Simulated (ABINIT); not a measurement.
Runs of ABINIT 10.8.3 (patched build) on ScS. Symmetry: Fm-3m, No. 225, cubic system. The conventional cell has a = 5.166 Å, b = 5.166 Å, c = 5.166 Å, α = 90.00°, β = 90.00°, γ = 90.00°. Sc (site symmetry m-3m) is surrounded by 6 S at 2.58 Å. Around S (site symmetry m-3m) lie 6 Sc at 2.58 Å. 

```tsv
task	level	potentials or basis	k mesh	cutoff (eV)	fine-grid cutoff	dispersion computed by	gap on the mesh (eV)	pressure (GPa)	V0 of scaled cells (Å³/atom)	B0 (GPa)
equation of state	SOGGA	JTH PAW PBE v2.0	9 × 9 × 9	544	1088.46 eV	-	-	-	16.88	(a)
single point	r2SCAN	JTH PAW PBE v2.0	12 × 12 × 12	653	1251.72 eV	-	none	2.9	-	-
equation of state	BP86+D2	JTH PAW PBE v2.0	9 × 9 × 9	544	1088.46 eV	-	-	-	17.06	110
band structure	LDA-PZ	JTH PAW LDA v2.0	9 × 9 × 9	544	1088.46 eV	-	none	-4.2	-	-
equation of state	RPBE+D4	JTH PAW PBE v2.0	9 × 9 × 9	544	1088.46 eV	dftd4 4.3.1	-	-	16.94	106
equation of state	HCTH407	JTH PAW PBE v2.0	9 × 9 × 9	544	1088.46 eV	-	-	-	18.08	89
equation of state	RPBE+D3	JTH PAW PBE v2.0	9 × 9 × 9	544	1088.46 eV	simple-dftd3 1.7.0	-	-	17.59	(b)
band structure	HCTH407	JTH PAW PBE v2.0	9 × 9 × 9	544	1088.46 eV	-	none	4.5	-	-
```

Alike in all rows: no spin polarisation; cell as given; smearing fermi-dirac 0.05 eV.

Q: Fill in the values left out.

A: (a) 113; (b) 102.

Caveats: the PAW data sets were made with another functional, which shifts forces and pressure a little (some runs); pressures at fixed basis lie under the slope of the energies (some runs).

A gap of «none» marks a metal or a gap under the smearing width.

Cost: 8 timed runs behind this (inputs of 2 atoms) took 76 s to 2.7 min of wall time each (median 2.5 min), on one thread of Arm Neoverse V1 or Arm Neoverse V2. Of these: LDA-PZ band structure, 76 s; HCTH407 band structure, 79 s; r2SCAN single point, 2.4 min; SOGGA equation of state, 2.6 min; RPBE+D4 equation of state, 2.7 min; HCTH407 equation of state, 2.7 min. Launch command of the longest: `abinit run.abi > log 2>&1`. Each time covers all that its run computed. The hosts were shared, so the times are rough.
